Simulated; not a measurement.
Input and command of a calculation (plane waves; scalar-relativistic PAW potentials unless the input names others):

```yaml
crystal:
  lattice:
    - [3.8192509748, 0.0, 0.0]
    - [-1.9096254874, 3.3075683676, 0.0]
    - [0.0, 0.0, 6.5968460541]
  atoms:
    - { symbol: Mg, position: [0.0, 0.0, 0.0] }
    - { symbol: Br, position: [0.3333333333, 0.6666666667, 0.2278467453] }
    - { symbol: Br, position: [0.6666666667, 0.3333333333, 0.7721532547] }
basis:
  ecutwfc: "500 eV"
kpoints:
  mp_grid: { grid: [6, 6, 4] }
hamiltonian:
  xc: pbesol
scf:
  occupations: { method: methfessel_paxton, width: 0.2 }
output:
  forces: true
  eigenvalues: true
  stress: true
```

```bash
dft run input.yaml --threads 1 --pin off --max-ram 3072MiB --backend cpu --events-out ev --progress --plain --runs-dir out
```

Abridged log:
```
Basis set: ecut = 500 eV, 2071 PW (Γ), exchange–correlation on 60×60×100 points (8 copies of the dense FFT grid, shifted against one another)
Bands: 16, of which v1, the nominal top of the filled ones, is band 12 counted from 1 (11 counted from 0)
Symmetry: 12 space group operations
k-points: 24 of 144
SCF iter   1: F=—  HF=-7389.522230 eV  |F-HF|=—  |Δ(HF+E_count)|=         —  Δρ=2.01e-3  dr2=3.85e-3  ethr=1.77e-3  ⟨swp⟩=7.1  Hψ=2151  notcnv=0
SCF iter   2: F=—  HF=-7389.521068 eV  |F-HF|=—  |Δ(HF+E_count)|=   1.16e-3  S|Δr|=    0.00e0  Δρ=1.02e-3  dr2=1.00e-3  ethr=1.61e-5  ⟨swp⟩=2.5  Hψ=853  notcnv=0
SCF iter   3: F=—  HF=-7389.521009 eV  |F-HF|=—  |Δ(HF+E_count)|=   5.91e-5  S|Δr|=    0.00e0  Δρ=2.26e-4  dr2=2.52e-5  ethr=4.17e-6  ⟨swp⟩=2.3  Hψ=583  notcnv=0
SCF iter   4: F=—  HF=-7389.521009 eV  |F-HF|=—  |Δ(HF+E_count)|=   5.52e-7  S|Δr|=    0.00e0  Δρ=5.63e-5  dr2=3.69e-6  ethr=1.05e-7  ⟨swp⟩=2.3  Hψ=630  notcnv=0
SCF iter   5: F=-7389.521011 eV  HF=-7389.521011 eV  |F-HF|=2.55e-7  |Δ(HF+E_count)|=   2.44e-6  S|Δr|=    0.00e0  Δρ=9.87e-6  dr2=8.62e-8  ethr=4.17e-10  ⟨swp⟩=6.6  Hψ=2325  notcnv=0
SCF 1 converged in 5 iterations: F = -7389.521011 eV  dr2 = 8.62e-8
SCF converged after 5 iterations
Stability not checked: this state was not tested for a lower state beside it, because cold or Methfessel-Paxton smearing, or corrected tetrahedra, fill the levels in a way that the test cannot read (fill_not_monotonic; see scf.lower_state_search)
Free energy (F): -7389.521011 eV
Harris-Foulkes:  -7389.521011 eV  (|F-HF|=2.55e-7)
Internal energy: -7389.521011 eV  (E = F + TS)
E sigma→0 (E₀):  -7389.521011 eV
Fermi energy:    4.271612 eV
Step filling:    the computed levels leave a gap of 4.4148 eV = 22.1 smearing widths at the electron count; against every level under it full and every level over it empty, smearing changes F+E_penalty+E_count by +1.51e-53 meV and its σ→0 estimate by -9.11e-52 meV
--- Forces (eV/Å), atoms counted from 1 ---
  atom   1  Mg     0.00000000     0.00000000     0.00000000
  atom   2  Br     0.00000000     0.00000000    -0.00084661
  atom   3  Br     0.00000000     0.00000000     0.00084661
--- Stress (GPa, compression-positive) ---
       -0.006672       0.000000       0.000000
        0.000000      -0.006672       0.000000
        0.000000       0.000000       0.000673
  P = ⅓ Tr σ = -0.0042 GPa (-0.042 kbar)
```

Apart from outputs, empty bands and the relaxation, which only the reference makes, the input differs from a reference run on usual settings in basis.ecutwfc: 420 → "500 eV"; scf.occupations.method: "gaussian" → "methfessel_paxton"; scf.occupations.width: 0.02 → 0.2. The reference, at the same geometry, ended its own course with pressure 0.00 GPa, largest force 0.000 eV/Å, gap on the mesh 4.41 eV. This run converged in 5 SCF iterations with an energy at zero smearing 0.63 meV/atom below the reference's, pressure 0.00 GPa, largest force 0.001 eV/Å, gap on the mesh 4.41 eV.

Time: 1.7 s on 1 thread of Intel(R) Xeon(R) Platinum 8375C CPU @ 2.90GHz (Ice Lake) (shared host), peak memory 0.4 GiB.